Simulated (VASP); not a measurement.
Wanted: the native input for a VASP 6.6.1 run.

```
Task                   : single point
Functional             : PBEsol
Potentials or basis    : VASP PAW PBE potentials, release 64 (Al, H, O)
Cutoff                 : 520 eV
k mesh                 : 6 × 6 × 6
Occupations            : fermi-dirac, width 0.2241 eV
Spin                   : no spin polarisation
Dipole correction      : no
Further INCAR settings : LREAL = Auto; ALGO = Fast; EDIFF = 1e-07; NBANDS = 46
```

The structure of AlHO2 lies in POSCAR:

```
AlHO2
1.0
   -4.3213795365      0.0000000000     -2.9551557714
    4.3213795365      0.0000000000     -2.9551557714
    0.0000000000     -4.8869854251      2.9551557714
Al H O
4 4 8
Direct
    0.7586467090      0.2205939955      0.5383647330
    0.2355555524      0.7332789735      0.5581138301
    0.5384434793      0.4239660552      0.0403969092
    0.0630647426      0.9254457200      0.0174750324
    0.0647100651      0.4286195775      0.0789669315
    0.6348712957      0.9931571109      0.0450729729
    0.1689904682      0.1731679409      0.5195146291
    0.7042101537      0.7188052155      0.5244753155
    0.8324057437      0.5461343788      0.9290418858
    0.3103780209      0.0290243075      0.8427858608
    0.6237865207      0.9094499413      0.1840318622
    0.2355844869      0.4082021555      0.2173653835
    0.7053987269      0.4716702862      0.3884903231
    0.2351620438      0.9749316622      0.3728844421
    0.2060122417      0.4195805997      0.6928386142
    0.7228959138      0.9499006853      0.7100286306
```

The cell comes from a database or a generator and needn't be the stable form of this composition.

These files were run (other wordings do the same):

INCAR

```
SYSTEM = AlHO2
  PREC = Accurate
  ENCUT = 520
  EDIFF = 1E-7
  ISMEAR = -1
  SIGMA = 0.2241
  LREAL = Auto
  LASPH = .True.
  NELM = 100
  ALGO = Fast
  ISIF = 2
  LWAVE = .False.
  LCHARG = .False.
  GGA = PS
  NBANDS = 46
```

KPOINTS

```
Automatic mesh
0
Gamma
  6 6 6
  0 0 0
```

Potentials or basis: VASP PAW PBE potentials, release 64 (Al, H, O).

The run is started by

```bash
$ cat potpaw_PBE.64/Al/POTCAR potpaw_PBE.64/H/POTCAR potpaw_PBE.64/O/POTCAR > POTCAR
$ mpirun -np 1 vasp_std > vasp.out
```

It gave:

```json
{
  "Pressure": "-9.6 GPa",
  "Largest force": "3.910 eV/Å",
  "Band gap on the k mesh": "3.75 eV, direct"
}
```

Caveat: the PAW data sets were made with another functional, which shifts forces and pressure a little.

Wall time 12 min on 1 thread of AMD EPYC 9R14 (Zen 4), with other jobs on the host, peak memory 0.47 GiB.
